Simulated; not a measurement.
Runs of the program on TlBi2. It takes space group P6/mmm (No. 191, hexagonal). The conventional cell has a = 5.709 Å, b = 5.709 Å, c = 3.394 Å, α = 90.00°, β = 90.00°, γ = 120.00°. Around Bi (site symmetry -6m2) lie 5 Bi at 3.30 to 3.39 Å and 6 Tl at 3.71 Å. Tl (site symmetry 6/mmm) has 2 Tl at 3.39 Å and 12 Bi at 3.71 Å as nearest neighbours. The cell is a database's computed one.

```tsv
level	pressure (GPa)	relaxed volume (Å³/atom)
PBEsol+D4	0.0	29.64
revPBE+D3(BJ)	0.0	30.43
revPBE+D4	0.0	30.99
RPBE+D3(BJ)	0.0	(b)
BLYP+D3(BJ)	0.0	31.41
RPBE+D4	0.0	(a)
```

Alike in all rows: task relaxation of cell and atoms; potentials or basis built-in PAW; no spin polarisation; cell relaxed; k mesh 6 × 6 × 8; cutoff (eV) 420; smearing fermi-dirac 0.05 eV.

Estimate the missing entries.

(a) 30.92; (b) 23.08.

Caveats: the plane-wave basis is chosen anew once the cell has moved, so the energies of steps on either side of that aren't comparable; the PAW data sets come from PBE, with cores solved anew for the run's functional, which leaves a small shift of forces and pressure; the volume moved by over 15 % (some runs); pairwise dispersion overbinds metals, which lowers pressure and volume (some runs).

Timing: 6 timed runs behind this (inputs of 3 atoms) took 7.9 to 16 s of wall time each (median 9.3 s), on 2 threads of Intel Xeon Platinum 8259CL (Skylake/Cascade Lake). For example: BLYP+D3(BJ) cell relaxation, 7.9 s; RPBE+D3(BJ) cell relaxation, 16 s. This isn't a like-for-like benchmark. The hosts were shared with other jobs. The program was a development build.
